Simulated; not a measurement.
**P2W: further runs on the relaxed cell**

One table from this session's results is given with a row withheld; the runs are named, their logs left out.

Program: an electronic-structure code. Level of theory: DFT PBEsol, scalar-relativistic, plane waves, PAW. These are calculated values, not measurements.

1 further run of the same task is left out (set aside as unsound or not needed). Runs told in other sessions of the task aren't counted.

## The structure to begin with

The structure is orthorhombic, space group Cmc2_1 (No. 36). The conventional cell has a = 3.150 Å, b = 11.133 Å, c = 4.954 Å, α = 90.00°, β = 90.00°, γ = 90.00°. Around P (site symmetry m) lie 1 P at 2.16 Å and 4 W at 2.47 to 2.48 Å. P (site symmetry m) has 1 P at 2.16 Å and 3 W at 2.48 Å in its first shell of neighbours. Around W (site symmetry m) lie 7 P at 2.47 to 2.48 Å.

As a file:

```
CELL_PARAMETERS angstrom
1.57479 -5.56641 0.00000
1.57479 5.56641 0.00000
0.00000 0.00000 4.95411
ATOMIC_POSITIONS crystal
P 0.57010 0.42990 0.38276
P 0.42990 0.57010 0.88276
P 0.70301 0.29699 0.70060
P 0.29699 0.70301 0.20060
W 0.90688 0.09312 0.49965
W 0.09312 0.90688 0.99965
```

It is the result of an earlier relaxation at this level (volume 14.48 Å³/atom; gap on the mesh: none (metal)).

Set-up of the first run:

File input.yaml:

```yaml
crystal:
  lattice:
    - [1.5588809453, -5.5101813936, 0.0]
    - [1.5588809453, 5.5101813936, 0.0]
    - [0.0, 0.0, 4.9040644998]
  atoms:
    - { symbol: P, position: [0.5700998191, 0.4299001809, 0.382757201] }
    - { symbol: P, position: [0.4299001809, 0.5700998191, 0.882757201] }
    - { symbol: P, position: [0.7030101609, 0.2969898391, 0.7005971521] }
    - { symbol: P, position: [0.2969898391, 0.7030101609, 0.2005971521] }
    - { symbol: W, position: [0.9068796151, 0.0931203849, 0.4996456469] }
    - { symbol: W, position: [0.0931203849, 0.9068796151, -0.0003543531] }
basis:
  ecutwfc: 420
kpoints:
  mp_grid: { grid: [12, 12, 8] }
hamiltonian:
  xc: pbesol
scf:
  occupations: { method: gaussian, width: 0.1 }
output:
  forces: true
  stress: true
  eigenvalues: true
relax:
  adjacent_minimum: "off"
  f_tol: 0.01
  max_steps: 30
  cell: { stress_tol: 0.1, fix: [volume] }
```

Run with:

```sh
dft run input.yaml --threads 1 --pin off --max-ram 2560MiB --backend cpu --events-out ev --progress --plain --runs-dir out
```

Among the steps run: Volume × 0.97; Point at V/V0 = 1.03; Point at V/V0 = 0.94; Point at V/V0 = 1.06; Point at V/V0 = 0.91; Volume × 1.10; Point at V/V0 = 0.88.

One table of the session follows, with a row left open; its other results are not shown here.

It belongs to the step «Fit of the equation of state». 

| volume (Å³/atom) | energy above the lowest point (meV/atom) | pressure (GPa) |
| --- | --- | --- |
| 12.739 | 161.2 | 32.86 |
| 13.173 | 86.2 | 22.83 |
| 13.607 | 36.4 | 14.10 |
| 14.042 | 8.7 | 6.53 |
| 14.476 | 0.0 | 0.00 |
| 14.910 | 7.8 | -5.62 |
| 15.344 | ? | ? |
| 15.923 | 77.3 | -15.75 |

Estimate the missing values for volume (Å³/atom) = 15.344.

Worked estimate for «energy above the lowest point (meV/atom)». A straight line through the neighbours (14.910, 7.8) and (15.923, 77.3) gives 7.8 + (77.3 − 7.8) × (15.344 − 14.910) / (15.923 − 14.910) = 37.6; a parabola fitted to 3 rows on both sides gives 28.8.

The run gave: energy above the lowest point (meV/atom): 29.7; pressure (GPa): -10.43. In «energy above the lowest point (meV/atom)» the line misses by +7.9 and the parabola by -0.9.
